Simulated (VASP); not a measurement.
## Moving the pressure in SiC

The cell as given:

Symmetry: F-43m, No. 216, cubic system. The conventional cell has a = 4.358 Å, b = 4.358 Å, c = 4.358 Å, α = 90.00°, β = 90.00°, γ = 90.00°. Around Si (site symmetry -43m) lie 4 C at 1.89 Å. C (site symmetry -43m) is surrounded by 4 Si at 1.89 Å.

Kept alike: task relaxation of cell and atoms; functional PBE; k mesh 10 × 10 × 10; occupations fermi-dirac, width 0.05 eV; no spin polarisation. Program: VASP, PBE PAW files C, Si, 600 eV. The mesh is that of the run's cell of 2 atoms. No spin-orbit coupling.

| run | band gap (eV) |
| --- | --- |
| A | 1.362 |
| B | 1.371 |
| C | 1.330 |
| D | 1.258 |
| E | 1.349 |
| F | 1.293 |

Gaps hold for each row's own relaxed cell. The relaxations keep at least the cell's symmetry (F-43m). The runs follow the start's structure, whether or not it is the stable one at these pressures. A gap read on the mesh alone can miss an edge between its points.

**Question.** The runs differ in the pressure alone: 0; 2; 5; 10; 20; 30 GPa. Which run is which?

**Answer.** Run A is 2 GPa; run B is 0 GPa; run C is 10 GPa; run D is 30 GPa; run E is 5 GPa; run F is 20 GPa. The band gap falls from 1.371 to 1.258 eV between 0 and 30 GPa.

Timing: 6 timed runs behind this (PBE cell relaxation; inputs of 2 atoms) took 14 to 29 s of wall time each (median 20 s), on one MPI rank of Intel Xeon 6975P-C (Granite Rapids). Launch command: `mpirun -np 1 vasp_std > vasp.out`. The hosts were shared with other jobs, which can slow a run.
